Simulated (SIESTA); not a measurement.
Crystal: ZnSnO3.

```xyz
10
Lattice="2.6754 1.5447 4.7415 -2.6754 1.5447 4.7415 0.0000 -3.0893 4.7415" Properties=species:S:1:pos:R:3 pbc="T T T"
Sn    0.0000    0.0000    7.1385
Sn    0.0000    0.0000    0.0262
Zn    0.0000    0.0000   11.1530
Zn    0.0000    0.0000    4.0408
O     0.7643   -1.4300    5.7499
O     0.8562    1.3769    5.7499
O    -1.6205    0.0531    5.7499
O    -1.0549   -1.4916    8.1207
O    -0.7643    1.6594    8.1207
O     1.8192   -0.1678    8.1207
```

The cell comes from a database or a generator and needn't be the stable form of this composition.

Base run:

| Item | Value |
| --- | --- |
| Program | SIESTA 5.4.2 |
| Functional | PBEsol |
| Potentials or basis | PseudoDojo 0.4 standard (PBEsol files) |
| Basis | DZP (energy shift 0.003 Ry; two zetas on semicore shells) |
| Grid cutoff | 800 Ry |
| Energy shift | 0.003 Ry |
| k mesh | 6 × 6 × 6 |
| Occupations | fermi-dirac, width 0.05 eV |
| Spin | no spin polarisation |

Its results: band gap on the k mesh 1.01 eV, direct; pressure -3.4 GPa; largest force 0.279 eV/Å.

Task: The run is repeated on the same cell with these changes: functional from PBEsol to LDA; potentials or basis from PseudoDojo 0.4 standard (PBEsol files) to PseudoDojo 0.4 standard (LDA files). What comes out?

Result: Band gap on the k mesh 1.02 eV, direct; pressure -9.2 GPa; largest force 0.284 eV/Å.

Caveats: short orbitals over semicore shells can move pressures by several GPa; the valence orbitals were made in a potential fitted to the semicore shell under them, which widens gaps by tenths of an eV or more; spin-orbit coupling is left out, which moves the levels of the heavy elements; the basis of atomic orbitals isn't converged, which shifts pressures, moduli and gaps.

Wall times with 10 atoms in the input: PBEsol band structure, 12 min; LDA band structure, 13 min. They ran on one thread of Intel Xeon at 2.5 GHz (Skylake/Cascade Lake). Launch command: `siesta ZnSnO3.fdf > ZnSnO3.out 2>&1`. The times give a sense of scale, and aren't a controlled comparison. The hosts were shared with other jobs, which can slow a run.
